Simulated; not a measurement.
## Field gradients of Ta₂O₅ from run to run

Cell of run 1: a computed structure from the Materials Project (it need not be an observed phase).

Space group Pmmn:1 (No. 59); a = 3.8409, b = 13.0373, c = 3.8742 Å.

```csv
site,Wyckoff,site symmetry,x,y,z
Ta,4e,m..,0.0000,0.1458,0.0227
O5,4e,m..,0.5000,0.1852,0.0021
O9,4e,m..,0.0000,0.8511,0.5076
O12,2a,mm2,0.5000,0.5000,0.9950
```

One atom of each set is listed.

All runs are DFT with the program (plane waves and PAW, scalar-relativistic unless spin–orbit coupling is named, Γ-centred meshes, Fermi–Dirac smearing where given) in this cell.

Run 1: PBE, gradients read without the response of the cores, atoms as given; 420 eV, 5×2×5 k-points, smearing 0.02 eV.
Run 2: r2SCAN, gradients read without the response of the cores, atoms as given; 500 eV, 5×2×5 k-points, smearing 0.02 eV.
Run 3: PBE with spin–orbit coupling, gradients read without the response of the cores, atoms as given; 420 eV, 5×2×5 k-points, smearing 0.02 eV.

```csv
run,Ta V_zz (η),O5 V_zz (η),O9 V_zz (η),O12 V_zz (η)
1,-36.5 (0.11),-5.60 (0.50),0.33 (0.50),-4.84 (0.06)
2,?,?,?,?
3,-36.8 (0.11),-5.63 (0.50),0.43 (0.37),-4.85 (0.07)
```

V_zz in 10²¹ V/m².

(1) Estimate the row of run 2.

Results:

(1) Ta: -35.8 (0.14); O5: -5.76 (0.49); O9: 0.55 (0.30); O12: -5.11 (0.07). It lies nearest to run 1, from whose tensors on these sites it differs by 0.72 at most (largest principal value of the difference, on Ta). Taken one at a time, the functional (r2SCAN with its higher cutoff) moves the tensors on these sites by up to 0.72 (largest principal value of the change, on Ta), spin–orbit coupling by 0.34 (Ta).

Time and hardware: 3 timed runs behind this (inputs of 14 atoms) took 18 s to 2.6 min of wall time each, on one thread of Intel Xeon Platinum 8259CL (Skylake/Cascade Lake). Launch command: `dft run input.yaml --threads 1 --pin off --max-ram 3072MiB --backend cpu --events-out ev --progress --plain --runs-dir out`. The hosts were shared, and the program was a development build.
